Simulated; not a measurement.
# AlAs under changes of volume

One of the cells (22.675 Å³/atom); the others are scaled copies at fixed shape and fractional positions:

```
CELL_PARAMETERS angstrom
0.00000 2.83040 2.83040
2.83040 0.00000 2.83040
2.83040 2.83040 0.00000
ATOMIC_POSITIONS crystal
As 0.75000 0.75000 0.75000
Al 0.00000 0.00000 0.00000
```

| Quantity | Value |
| --- | --- |
| Program | unnamed code |
| Functional | BLYP |
| Dispersion | D4 |
| Potentials or basis | built-in PAW |
| Cutoff | 420 eV (not typed: the program's choice for these potentials) |
| k mesh | 8 × 8 × 8 |
| Occupations | fermi-dirac, width 0.05 eV |
| Spin | no spin polarisation |

```csv
volume (Å³/atom),energy over the lowest point (meV/atom),pressure (GPa),gap on the mesh (eV)
21.314,20.26,5.1,1.60
21.768,8.61,3.2,1.64
22.221,?,?,?
22.675,0.00,0.0,1.70
23.128,2.07,-1.4,1.73
23.582,7.80,-2.6,1.76
24.035,16.84,-3.7,1.60
```

Problem. What does the run at 22.221 Å³/atom give?

Solution. Energy over the lowest point 2.04 meV/atom; pressure 1.5 GPa; gap on the mesh 1.67 eV.

Worked out: A Birch-Murnaghan fit of order 3 (a polynomial in V^(-2/3)) to the other rows has its minimum at 22.67 Å³/atom with B0 = V·E''(V) = 72 GPa and B' = 4.3. It gives 2.04 meV/atom at 22.221 Å³/atom, against the run's 2.04, and -dE/dV = 1.5 GPa, against 1.5. The gap follows no smooth curve through the other rows.

Energies are extrapolated to zero smearing.

Caveats: the PAW data sets come from PBE, with cores solved anew for the run's functional, which leaves a small shift of forces and pressure.

A mesh can miss the band edges. Spin-orbit coupling on As is left out.

Cost: 7 timed runs behind this (BLYP+D4 single point; inputs of 2 atoms) took 3.1 to 4.5 s of wall time each (median 3.4 s), on 2 threads of Intel Xeon at 2.5 GHz (Skylake/Cascade Lake). Launch command: `dft run input.yaml --threads 2 --pin off --max-ram 5120MiB --backend cpu --events-out ev --progress --plain --runs-dir out`. The hosts were shared, and the program was a development build.
